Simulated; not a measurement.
**ThCo5: frozen-core PAW against all-electron methods**

```
Th Co
1.0
     4.99900    0.00000    0.00000
    -2.49950    4.32926    0.00000
     0.00000    0.00000    4.00150
Th Co
1 5
Cartesian
  0.0000 0.0000 0.0000
  2.4995 0.0000 2.0008
  1.2497 2.1646 2.0008
  -1.2497 2.1646 2.0008
  0.0000 2.8862 0.0000
  2.4995 1.4431 0.0000
```

Atoms are numbered in the order listed.

The cell comes from COD entry 1524305, which wasn't checked; take it as a given geometry.

The magnetic state is the one reached from the start moments; no search over orders was made, so it needn't be the ground state.

Spin–orbit coupling is left out, though it moves levels of the heavy atoms by tenths of an eV or more.

All numbers are computed: DFT, PBE, PAW with the program's default frozen-core files, scalar-relativistic; DFT, PBE, all-electron PAW with datasets made for the crystal, scalar-relativistic; DFT, PBE, all-electron LAPW, scalar-relativistic.

For PAW: a Γ-centred 8×8×9 k mesh, Fermi–Dirac smearing of 0.05 eV, cutoff 420 eV, spin-polarised from start moments Co2 2, Co3 2, Co4 2, Co5 2, Co6 2 μB. The crystal-made all-electron datasets (AE datasets) take a cutoff of 320 eV at this cell. LAPW targets a basis error of 0.5 meV/atom. The runs share mesh, smearing and spin set-up. Plane-wave (PAW) pressures include the program's estimate of the Pulay term.

Stress and pressure are positive in compression.

Levels count from the Fermi level.

```tsv
quantity	PAW	AE datasets	LAPW
pressure (GPa)	-2.53	-2.56	-2.56
stress xx (GPa)	-3.03	-3.04	-3.05
stress zz (GPa)	-1.54	-1.59	-1.59
moment of the cell (μB)	6.373	6.377	6.377
highest filled spin-up level at Γ (eV)	-0.008	-0.008	-0.008
lowest empty spin-up level at Γ (eV)	0.956	0.953	0.953
highest filled spin-up level at L (eV)	-0.045	-0.048	-0.048
lowest empty spin-up level at L (eV)	1.556	1.553	1.553
highest filled spin-up level at A (eV)	-0.403	-0.405	-0.405
lowest empty spin-up level at A (eV)	0.462	0.460	0.460
```

PAW's pressure differs from the LAPW value by +0.03 GPa.

Cost: 3 timed runs behind this (inputs of 6 atoms) took 87 s to 16 min of wall time each, on 2 threads (processor not recorded). The program was a development build.
